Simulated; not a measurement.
Predict the output of the script below (unnamed code through its Python package).

The script, `tlbr_gw.py`:
```python
# -*- coding: utf-8 -*-
"""One-shot GW for TlBr."""

import dft as az

TOLERANCE = 1e-08
N_EMPTY = 4
SMEARING = "fixed"

structure = (
    az.Lattice.of((0.0, 3.342042, 3.342042), (3.342042, 0.0, 3.342042), (3.342042, 3.342042, 0.0))
    .atom("Tl", (0.0, 0.0, 0.0))
    .atom("Br", (0.5, 0.5, 0.5))
)

calc = structure.calculation()
calc = calc.scf(tolerance=TOLERANCE, extra_bands=N_EMPTY).kpoints(2)
calc = calc.functional(az.Functional.PBESOL)
calc = calc.basis(12 * az.Ha)
calc = calc.occupations(SMEARING)
calc = calc.gw(empty_bands=80, screening_cutoff=100, quasiparticle_bands=("v2", "c2"))
events = []
outcome = calc.session().plan().execute(on_event=events.append, runs_dir="gw_run")
gw = next(e["data"] for e in events if e["event"] == "gw_qp")
top = gw["frontier_bands"]["highest_filled_band"]
for qp in gw["qp"]:
    if qp["ik"] == 0:
        print("band", qp["band"], "shift", round(qp["e_qp_ev"] - qp["eps_ks_ev"], 3), "eV, Z =", round(qp["z"], 3))
for key, label in (("eps_ks_ev", "Kohn-Sham"), ("e_qp_ev", "G0W0")):
    filled = max(qp[key] for qp in gw["qp"] if qp["band"] <= top)
    empty = min(qp[key] for qp in gw["qp"] if qp["band"] > top)
    print(f"{label} gap on the mesh: {empty - filled:.3f} eV")
print("static dielectric eigenvalues (RPA, this mesh):", [round(e, 3) for e in gw["screening"][0]["eps_tensor_eigenvalues"]])
```

```console
$ python tlbr_gw.py
DeckWarning: basis.ecutwfc = 326.536634951856 eV is below the records' recommended 420 eV, and the density's cutoff is lower with it unless basis.ecutrho_ratio is high enough to keep the records' density cutoff: compare with a run at a higher cutoff
band 9 shift -0.671 eV, Z = 0.767
band 10 shift -0.671 eV, Z = 0.767
band 11 shift 0.816 eV, Z = 0.789
band 12 shift 0.816 eV, Z = 0.789
Kohn-Sham gap on the mesh: 1.962 eV
G0W0 gap on the mesh: 2.750 eV
static dielectric eigenvalues (RPA, this mesh): [9.571, 9.571, 9.571]
```
(Warnings from the package without file and line.)

The settings weren't tested for convergence. The cutoff lies under the one recommended for these potentials. The k-point mesh is coarse, and energy and stress weren't tested for convergence. The structure comes from a database of computed cells and needn't be a stable or known phase. Mesh, empty bands and screening cutoff are small, so the quasiparticle gap isn't converged, and it is read on the mesh points alone. Spin-orbit coupling is left out, which matters for heavy elements. The whole script took 3.1 s on 1 thread of Arm Neoverse V1, on a shared host, peak memory 0.34 GiB.

(A comment or docstring line of the script was reworded after the run, the code is as it ran; lines on the test bed's own set-up are left out of the output.)
